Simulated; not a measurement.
## The bulk modulus of Ti5Si3 from a series of volumes

Reference cell: a COD entry, ions relaxed with PBE at fixed cell.

Space group P6_3/mcm (No. 193); a = 7.4650, c = 5.1620 Å, γ = 120.00°.

| site | Wyckoff | site symmetry | x | y | z |
| --- | --- | --- | --- | --- | --- |
| Ti1 | 4d | 3.2 | 0.3333 | 0.6667 | 0.0000 |
| Ti5 | 6g | m2m | 0.2507 | 0.0000 | 0.2500 |
| Si | 6g | m2m | 0.6083 | 0.0000 | 0.2500 |

One atom of each set is listed.

All values are calculated (DFT, PBE, plane waves and PAW, scalar-relativistic, 420 eV cutoff, Γ-centred 6×6×7 k-points, Fermi–Dirac smearing 0.05 eV), not measured.

The cell is scaled uniformly, and the ions relax again at each size.

| V/V₀ | pressure (GPa) |
| --- | --- |
| 0.94 | 9.2 |
| 0.96 | 5.6 |
| 0.98 | ? |
| 1.00 | -0.5 |
| 1.02 | -3.1 |
| 1.04 | -5.5 |
| 1.06 | -7.6 |

Question: Estimate the row at V/V₀ = 0.98, the equilibrium volume and the bulk modulus.

Answer: pressure (GPa): 2.4. Worked: a parabola in ln(V/V₀) through the other 6 rows gives 2.4 GPa there. It crosses zero pressure at V/V₀ = 0.996, the equilibrium volume of this functional, where the bulk modulus is B = −dP/d ln V = 141 GPa. The shape of the cell is held, so in this non-cubic crystal both values are those of uniform scaling, and B is an upper bound to the hydrostatic one.

Timing: 7 timed runs behind this (inputs of 16 atoms) took 10 to 17 s of wall time each (median 13 s), on 4 threads of AMD EPYC 9R45 (Zen 5). Launch command: `dft run input.yaml --threads 4 --pin off --max-ram 8192MiB --backend cpu --events-out ev --progress --plain --runs-dir out`. The hosts were shared with other jobs. The program was a development build.
